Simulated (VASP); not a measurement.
Input of a VASP 6.6.1 run:

Contents of INCAR:

```
ALGO = Normal ; EDIFF = 1E-7
ENCUT = 520 ; GGA = PS
ISIF = 2 ; ISMEAR = -1
LASPH = True ; LCHARG = True
LELF = True ; LREAL = False
LVHAR = True ; LWAVE = False
NBANDS = 15 ; NELM = 100
PREC = Accurate ; SIGMA = 0.05
```

Contents of KPOINTS:

```
k-points
0
Gamma
  8 8 4
```

The input POSCAR:

```
SiTe2
1.0
    3.8004703723      0.0000000000      0.0000000000
   -1.9002351861      3.2913038887      0.0000000000
    0.0000000000      0.0000000000      7.0790864000
Te Si
2 1
Direct
    0.6856690000      0.3446050000      0.2295410000
    0.3173730000      0.6601390000      0.7723520000
    0.0031700000      0.0046700000     -0.0004470000
```

Potentials or basis: VASP PAW PBE potentials, release 64 (Te, Si).

Run with:

```bash
$ cat potpaw_PBE.64/Te/POTCAR potpaw_PBE.64/Si/POTCAR > POTCAR
$ mpirun -np 1 vasp_std > vasp.out
```

Predict the largest force.

0.203 eV/Å.

Predict the pressure.

-1.8 GPa.

What does it give for the band gap on the k mesh?

None (metal or under the smearing width).

Stress tensor (GPa, compression positive):
```
-2.50 -0.39 -0.87
-0.39 -2.04 -0.52
-0.87 -0.52 -0.74
```

Caveat: the PAW data sets were made with another functional, which shifts forces and pressure a little. Spin-orbit coupling is left out, which matters for the levels of Te.

Time and hardware: the PBEsol single point behind this (3 atoms in its input) took 1.9 min of wall time on one MPI rank of Intel Xeon Platinum 8488C (Sapphire Rapids). The host was shared with other jobs, which can slow a run.
